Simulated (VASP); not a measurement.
Write the native input for VASP 6.6.1 that does the following.

```yaml
Task: single point
Functional: PBE
Potentials_or_basis: VASP PAW PBE potentials, release 64 (F, Li_sv, H)
Cutoff: 520 eV
k_mesh: 11 × 11 × 11
Occupations: fermi-dirac, width 0.05 eV
Spin: no spin polarisation
Further_INCAR_settings: ALGO = Normal; EDIFF = 1e-07; NBANDS = 17
```

The structure of LiHF2 lies in POSCAR:

```
LiHF2
1.0
    1.4669835874      0.8469633691      4.3666887241
   -1.4669835874      0.8469633691      4.3666887241
    0.0000000000     -1.6939267382      4.3666887241
F Li H
2 1 1
Direct
    0.5559370000      0.6118350000      0.5940860000
    0.4125790000      0.4160110000      0.4077900000
   -0.0040810000     -0.0026480000      0.0020610000
    0.5073670000      0.4855050000      0.5074300000
```

The cell comes from a database or a generator and needn't be the stable form of this composition.

The cell isn't the ideal one: atoms moved at random, drawn with an rms of 0.05 Å.

One way to write it, as run:

INCAR

```
PREC = Accurate ; ENCUT = 520
EDIFF = 1E-7 ; ISMEAR = -1
SIGMA = 0.05 ; LREAL = False
LASPH = True ; NELM = 80
ALGO = Normal ; ISIF = 2
LWAVE = False ; LCHARG = True
GGA = PE ; LELF = True
LVHAR = True ; NBANDS = 17
```

KPOINTS

```
regular mesh
0
Gamma
  11 11 11
```

Potentials or basis: VASP PAW PBE potentials, release 64 (F, Li_sv, H).

Run with:

```console
$ cat potpaw_PBE.64/F/POTCAR potpaw_PBE.64/Li_sv/POTCAR potpaw_PBE.64/H/POTCAR > POTCAR
$ mpirun -np 1 vasp_std > vasp.out
```

Results of the run:

```
Largest force          : 0.458 eV/Å
Band gap on the k mesh : 8.30 eV, indirect (least direct gap 8.48 eV)
```

Caveat: an odd mesh through Γ misses points on the zone boundary, where band edges often lie.

Run time: 7.1 min on 1 thread of Intel(R) Xeon(R) Platinum 8488C (Sapphire Rapids), on a shared host, peak memory 0.44 GiB.
